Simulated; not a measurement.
# Comparing structures of ZnCdSe2

All numbers below come from DFT PBE, scalar-relativistic, plane waves, PAW. All cells share a 420 eV cutoff and Γ-centred k meshes spaced at most 0.3 Å⁻¹ (0.19 for metals, 2π included).

Temperature and zero-point effects are left out. The comparison covers the computed candidates alone. The k mesh leaves about 4 meV/atom of noise in metals.  Against the elements the lowest lies at -0.66 eV/atom.

3 of the 5 relaxed structures, chosen for unlike contacts. Contacts of a pair count up to 1.25 times its shortest distance.

| cell | type or group | contacts | shortest Zn–Se (Å) | V (Å³/atom) | gap on mesh (eV) | ΔE (meV/atom) |
| --- | --- | --- | --- | --- | --- | --- |
| A | P-4m2 | Zn: 4 Se; Cd: 4 Se; Se: 2 Zn + 2 Cd | 2.50 | 26.50 | 0.70 | 0 |
| B | layered alpha-NaFeO2 | Zn: 6 Se; Cd: 6 Se; Se: 3 Zn + 3 Cd | 2.70 | 21.42 | 0.00 | 225 |
| C | P6_3/mmc | Zn: 6 Se; Cd: 6 Cd + 6 Se; Se: 3 Zn + 3 Cd | 2.77 | 21.93 | 0.00 | 335 |

With H = E + PV at fixed volumes, which structure takes over first under pressure?

Enthalpies over A in meV/atom, with 1 GPa Å³ = 6.24 meV:

```tsv
P (GPa)	B	C
0	225	335
4	98	221
12	-155	-7
```

B (layered alpha-NaFeO2) crosses zero first, at 225 / (6.24 × 5.08) = 7.1 GPa. This holds only while the pressure stays small beside the bulk moduli; compression, and phases that weren't computed, would shift it.

Timing: 12 of the runs behind this (inputs of 2 to 8 atoms) needed 9.8 s to 2.8 min of wall time each (median 48 s), on 1 to 4 threads of Arm Neoverse V1 or Arm Neoverse V2 (where recorded). Launch command of the longest: `dft run input.yaml --threads 1 --pin off --max-ram 2560MiB --backend cpu --events-out ev --progress --plain --runs-dir out`. Some hosts were shared, and the program was a development build.
